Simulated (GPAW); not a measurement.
A run of GPAW 26.7.0 is set up as follows.

The input run.py:

```python
from ase.eos import EquationOfState
from ase.io import Trajectory, read
from ase.units import GPa
from gpaw import GPAW, PW

atoms = read('POSCAR')

traj = Trajectory('eos.traj', 'w')
volumes, energies = [], []
for x in [0.94, 0.96, 0.98, 1.0, 1.02, 1.04, 1.06]:
    a = atoms.copy()
    a.set_cell(atoms.cell * x**(1 / 3), scale_atoms=True)
    calc = GPAW(mode=PW(800),
                xc='M06-L',
                kpts={'size': (8, 8, 8), 'gamma': True},
                occupations={'name': 'fermi-dirac', 'width': 0.05},
                nbands=11,
                convergence={'density': 1e-05, 'energy': 1e-05},
                maxiter=150,
                txt=f'eos-{x:.2f}.txt')
    a.calc = calc
    energies.append(a.get_potential_energy(force_consistent=True))
    volumes.append(a.get_volume())
    p = -a.get_stress()[:3].mean() / GPa
    calc.write(f'eos-{x:.2f}.gpw')
    traj.write(a)
    print(f'{x:.2f} {volumes[-1]:10.4f} A^3 {energies[-1]:14.6f} eV {p:9.3f} GPa', flush=True)

v0, e0, B = EquationOfState(volumes, energies, eos='birchmurnaghan').fit()
print(f'V0 = {v0:.4f} A^3, E0 = {e0:.6f} eV, B0 = {B / GPa:.2f} GPa')
```

File POSCAR:

```
BAs
1.0
    0.0000000000      2.3885000000      2.3885000000
    2.3885000000      0.0000000000      2.3885000000
    2.3885000000      2.3885000000      0.0000000000
As B
1 1
Direct
    0.7500000000      0.7500000000      0.7500000000
    0.0000000000      0.0000000000      0.0000000000
```

Potentials or basis: GPAW PAW data sets (gpaw-data 1.2.1), pw.

Launch:

```sh
$ OMP_NUM_THREADS=1 python run.py
```

Q: Predict the bulk modulus.

A: 138 GPa (rough).

Q: Predict the equilibrium volume.

A: 13.82 Å³/atom (rough: see the caveat).

Energy against volume, from the lowest point:
```csv
volume (Å³/atom),energy (meV/atom)
12.809,35.73
13.081,18.30
13.354,6.89
13.626,0.95
13.899,0.00
14.171,3.45
14.444,11.05
```

Caveat: the PAW data sets were made with another functional, which shifts forces and pressure a little.

Cost: the M06-L equation of state behind this (2 atoms in its input) took 9 min (wall time) on one thread of Arm Neoverse V1. The host was shared with other jobs.
